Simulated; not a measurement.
Runs of the program on CoCN. Symmetry: R3m, No. 160, trigonal system. Conventional cell: a = 2.804 Å, b = 2.804 Å, c = 10.821 Å, α = 90.00°, β = 90.00°, γ = 120.00°. Co (site symmetry 3m) is surrounded by 3 N at 1.99 Å and 3 C at 2.00 Å. N (site symmetry 3m) is surrounded by 1 C at 1.27 Å. C (site symmetry 3m) has 1 N at 1.27 Å as nearest neighbours. The cell comes from a database or a generator and needn't be the stable form of this composition.

```csv
task,level,U,cutoff (eV),basis error allowed,gap on the mesh (eV),pressure (GPa),moment (μB),V0 of scaled cells (Å³/atom),B0 (GPa),largest force (eV/Å)
equation of state,PBEsol,-,-,0.002 eV/atom,-,-,-,7.91,313,-
equation of state,PBEsol,-,-,0.001 eV/atom,-,-,-,7.91,313,-
density of states,PBEsol+U,Co d U = 6 eV,644,0.002 eV/atom,0.16,(b),1.99,-,-,5.57
equation of state,PBE,-,-,0.001 eV/atom,-,-,-,8.15,285,-
density of states,PBEsol+U,Co d U = 8 eV,644,0.002 eV/atom,(c),(a),2.00,-,-,6.87
```

Alike in all rows: potentials or basis all-electron LAPW, scalar-relativistic; spin collinear, ferromagnetic start; cell as given; k mesh 11 × 11 × 11; smearing fermi-dirac 0.05 eV.

Task: Estimate the missing entries.

Result: (a) 25.6; (b) 19.3; (c) 0.15.

Caveats: the cell was scaled at fixed shape and fractional positions, which overstates the stiffness of a crystal with free parameters, most of all of layers and chains (some runs); the magnetic state may not be the lowest (some runs); U is the effective U less J, on atomic orbitals that reach past the spheres (some runs); an odd mesh through Γ misses points on the zone boundary, where band edges often lie (some runs); a cell with one magnetic atom can't hold antiferromagnetic order, which such compounds often take (some runs); forces of over 1 eV/Å show positions far from the minimum, so gaps and moduli don't describe the material at rest (some runs).

Not every run made on this cell is shown here.

Cost: 5 timed runs behind this (inputs of 3 atoms) took 2.7 to 15 min of wall time each (median 4.9 min), on 4 threads of various AMD EPYC and Arm Neoverse processors. For example: PBEsol equation of state (2 runs), 2.7 to 15 min each; PBE equation of state, 11 min. Each time covers all that its run computed. The hosts were shared with other jobs. The program was a development build.
